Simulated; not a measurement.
## ZrS2: what changed settings do

All trials start from this input:

```yaml
crystal:
  lattice:
    - [3.6913825498, 0.0, 0.0]
    - [-1.8456912749, 3.1968310632, 0.0]
    - [0.0, 0.0, 6.04107701]
  atoms:
    - { symbol: Zr, position: [0.0, 0.0, 0.0] }
    - { symbol: S, position: [0.66666667, 0.33333333, 0.76209003] }
    - { symbol: S, position: [0.33333333, 0.66666667, 0.23790997] }
basis:
  ecutwfc: 420
kpoints:
  mp_grid: { grid: [6, 6, 4] }
hamiltonian:
  xc: pbe
scf:
  occupations: { method: gaussian, width: 0.1 }
output:
  forces: true
  stress: true
  eigenvalues: true
```

Command:

```bash
dft run input.yaml --threads 1 --pin off --max-ram 1331MiB --backend cpu --events-out ev --progress --plain --runs-dir out
```

The run converges in 7 SCF iterations on 24 irreducible k-points: pressure 0.53 GPa, largest force 0.038 eV/Å, gap on the sampled k-points 1.07 eV.

The inputs are trials, many of them unsound on purpose. Their numbers show the effect of the settings and aren't properties of the material. Each trial's input is given as a difference from the reference's; energies are extrapolated to zero smearing where there is one, and pressure is positive in compression. Charged cells sit in a uniform background, and their pressures hang on that convention.

Problem. Trial 1:

```diff
 kpoints:
-  mp_grid: { grid: [6, 6, 4] }
+  mp_grid: { grid: [3, 3, 1], shift: [0.5, 0.5, 0.5] }
 scf:
+  n_extra_bands: 20
```

How does this run end?

Solution. The run converges in 7 SCF iterations on 4 irreducible k-points: energy 24.0 meV per atom above the reference, pressure 1.12 GPa, largest force 0.032 eV/Å, gap on the sampled k-points 1.68 eV. It warns that the mesh lowers the symmetry.

Problem. Trial 2:

```diff
 scf:
+  mixing: { algorithm: msr1, beta: 0.4, ndim: 6, preconditioner: local_kerker }
+  initial_density: { chi_scale: 0, normalization: atom }
+  conv_thr: 1.0e-08
+  max_iter: 80
```

How does this run end?

Solution. The program refuses the input:

```text
Error: YAML parse error: error: line 20 column 3: unknown field `conv_thr`, expected one of max_iter, algorithm, n_extra_bands, self_checks, convergence, lower_state_search, omitted_lower_state_checks, lower_solution_reach, mixing, occupations, eigensolver, initial_density, exx
```

Next try, without the unknown key:

```diff
 scf:
-  conv_thr: 1.0e-08
```

The run converges in 7 SCF iterations on 24 irreducible k-points: the reference's energy to 0.01 meV per atom, pressure 0.53 GPa, largest force 0.038 eV/Å, gap on the sampled k-points 1.07 eV.

Problem. Trial 3:

```diff
 crystal:
   atoms:
-    - { symbol: Zr, position: [0.0, 0.0, 0.0] }
-    - { symbol: S, position: [0.66666667, 0.33333333, 0.76209003] }
-    - { symbol: S, position: [0.33333333, 0.66666667, 0.23790997] }
+    - { symbol: Zr, position: [0.956, 0.559, 0.464] }
+    - { symbol: S, position: [1.6226666667, 0.8923333333, 1.22609003] }
+    - { symbol: S, position: [1.2893333333, 1.2256666667, 0.70190997] }
 basis:
-  ecutwfc: 420
+  ecutwfc: "0.4 keV"
 kpoints:
-  mp_grid: { grid: [6, 6, 4] }
+  mp_grid: { grid: [6, 6, 2] }
 hamiltonian:
+  dispersion: none
 scf:
+  n_extra_bands: 2
+  convergence: { dr2_threshold: "1e-9 eV" }
+  max_iter: 82
+magnetization:
+  spin_polarized: true
+  per_species: { Xx: 2.0 }
+dielectric:
+  field_mesh: kpoints
```

How does this run end?

Solution. The program refuses the input:

```text
Error: YAML parse error: error: line 11 column 12: unknown unit factor `keV`
```

Problem. Trial 4:

```diff
 scf:
-  occupations: { method: gaussian, width: 0.1 }
+  occupations: { method: tetrahedron_uncorrected }
+  mixing: { beta: 0.033, ndim: 12, globalisation: backtrack }
+  initial_density: { chi_scale: 0, normalization: atom }
+  convergence: { dr2_threshold: "1e-12 eV" }
+  max_iter: 57
```

What does the program give?

Solution. The run converges in 20 SCF iterations on 24 irreducible k-points: the reference's energy to 0.01 meV per atom, pressure 0.53 GPa, largest force 0.038 eV/Å, gap on the sampled k-points 1.07 eV. It warns that the printed bands weren't solved further after the SCF.

Problem. Trial 5:

```diff
 crystal:
+  symmetry: { tolerance: 0.01 }
 basis:
-  ecutwfc: 420
+  ecutwfc: 230
 kpoints:
-  mp_grid: { grid: [6, 6, 4] }
+  mp_grid: { grid: [3, 3, 1], shift: [0.5, 0.5, 0] }
 scf:
-  occupations: { method: gaussian, width: 0.1 }
+  occupations: { method: fermi_dirac, width: "1000 K" }
 output:
+  populations: true
```

What happens?

Solution. The run converges in 7 SCF iterations on 4 irreducible k-points: energy 176 meV per atom above the reference, pressure 0.48 GPa (unreliable at so low a cutoff), largest force 0.209 eV/Å (unreliable too), gap on the sampled k-points 1.22 eV. It warns that the cutoff lies under the recommended one, 420 eV for these potentials; that the mesh lowers the symmetry.

Problem. Trial 6 (volume scaled):

```diff
 crystal:
   lattice:
-    - [3.6913825498, 0.0, 0.0]
-    - [-1.8456912749, 3.1968310632, 0.0]
-    - [0.0, 0.0, 6.04107701]
+    - [3.549411144, 0.0, 0.0]
+    - [-1.774705572, 3.0738802192, 0.0]
+    - [0.0, 0.0, 5.8087358251]
+total_charge: -0.1
 basis:
+  ecutrho_ratio: 12
 hamiltonian:
-  xc: pbe
+  xc: pw92
 scf:
+  n_extra_bands: 3
```

What does the program give?

Solution. The run converges in 6 SCF iterations on 24 irreducible k-points: pressure 6.99 GPa (with the neutralising background of the charged cell), largest force 1.308 eV/Å, no gap.

Problem. Trial 7:

```diff
 basis:
-  ecutwfc: 420
+  ecutwfc: 590
 scf:
-  occupations: { method: gaussian, width: 0.1 }
+  occupations: { method: tetrahedron }
```

What does the program give?

Solution. The run converges in 6 SCF iterations on 24 irreducible k-points: energy 0.37 meV per atom below the reference, pressure 0.53 GPa, largest force 0.037 eV/Å, gap on the sampled k-points 1.07 eV. It warns that the printed bands weren't solved further after the SCF; that forces and stress under tetrahedra may miss the energy's slope.

Problem. Trial 8:

```diff
 kpoints:
-  mp_grid: { grid: [6, 6, 4] }
+  mp_grid: { grid: [3, 3, 1], shift: [0.25, 0.25, 0.25] }
 scf:
+  convergence: { dr2_threshold: "1e-9 eV" }
```

How does this run end?

Solution. The run converges in 7 SCF iterations on 9 irreducible k-points: energy 21.9 meV per atom below the reference, pressure 0.23 GPa, largest force 0.094 eV/Å, gap on the sampled k-points 1.67 eV. It warns that the SCF threshold is loose for the stress; that the mesh lowers the symmetry.

Problem. Trial 9 (strained):

```diff
 crystal:
   lattice:
-    - [3.6913825498, 0.0, 0.0]
-    - [-1.8456912749, 3.1968310632, 0.0]
-    - [0.0, 0.0, 6.04107701]
+    - [3.7517046898, -0.0621376492, 0.0039657427]
+    - [-1.9296651277, 3.1356426162, 0.0332992874]
+    - [0.0064900771, 0.0666729753, 6.2610753169]
 basis:
-  ecutwfc: 420
+  ecutwfc: 500
 kpoints:
-  mp_grid: { grid: [6, 6, 4] }
+  mp_grid: { grid: [3, 3, 1] }
 hamiltonian:
-  xc: pbe
+  xc: r2scan
 scf:
-  occupations: { method: gaussian, width: 0.1 }
+  occupations: { method: fixed }
```

What happens?

Solution. The run converges in 7 SCF iterations on 5 irreducible k-points: pressure -1.38 GPa, largest force 0.585 eV/Å, gap on the sampled k-points 1.32 eV.

Problem. Trial 10:

```diff
 basis:
-  ecutwfc: 420
+  ecutwfc: 250
 kpoints:
+  gamma: true
 scf:
+  max_iter: 80
+  convergence: { dr2_threshold: "1e-7 eV" }
```

How does this run end?

Solution. The program refuses the input:

```text
Error: YAML parse error: error: line 14 column 3: unknown field `gamma`, expected one of mp_grid, list, band_path, initial_grid, further_shifts
```

Next try, without the unknown key:

```diff
 kpoints:
-  gamma: true
```

The run converges in 6 SCF iterations on 24 irreducible k-points: energy 110 meV per atom above the reference, pressure 1.08 GPa (unreliable at so low a cutoff), largest force 0.104 eV/Å (unreliable too), gap on the sampled k-points 1.07 eV. It warns that the cutoff lies under the recommended one, 420 eV for these potentials; that the SCF threshold is loose for the stress.

Problem. Trial 11:

```diff
 scf:
+  mixing: { algorithm: msr1, beta: 0.23, ndim: 1 }
+  max_iter: 3
+  convergence: { accept_max_iter: true }
```

What happens?

Solution. It warns that the printed bands weren't solved further after the SCF. The run stops unconverged after 3 SCF iterations (the limit was accepted, so it prints numbers of an unconverged density).

Next try, with these keys changed back:

```diff
 scf:
-  max_iter: 3
-  convergence: { accept_max_iter: true }
+  max_iter: 95
```

The run converges in 32 SCF iterations on 24 irreducible k-points: the reference's energy to 0.01 meV per atom, pressure 0.53 GPa, largest force 0.038 eV/Å, gap on the sampled k-points 1.07 eV.

Problem. Trial 12:

```diff
+total_charge: -2
 kpoints:
-  mp_grid: { grid: [6, 6, 4] }
+  mp_grid: { grid: [3, 3, 1] }
+accuracy: high
+md:
+  timestep: 3.0
+  n_steps: 6
+  ensemble: nvt_nose_hoover
+  temperature: 2500
+  initial_velocities: maxwell_boltzmann
+  seed: 95
```

What happens?

Solution. The trajectory runs its 6 steps, with temperatures 2500, 2577, 2566, 2465, 2274, 2014, 1718 K; at its end: pressure -14.35 GPa (with the neutralising background of the charged cell), largest force 2.119 eV/Å, no gap. It warns that the SCF threshold is loose for the stress.

Run times: 13 of the runs behind this (inputs of 3 atoms; 1 unconverged or failed) lasted 1.5 to 14 s of wall time each (median 4.4 s), on one thread (processor not recorded). For example: PBE single point (9 runs), 1.5 to 8.1 s each; r2SCAN single point, 7 s; PBE dynamics run, 14 s. The times give a sense of scale, and aren't a controlled comparison. The program was a development build.
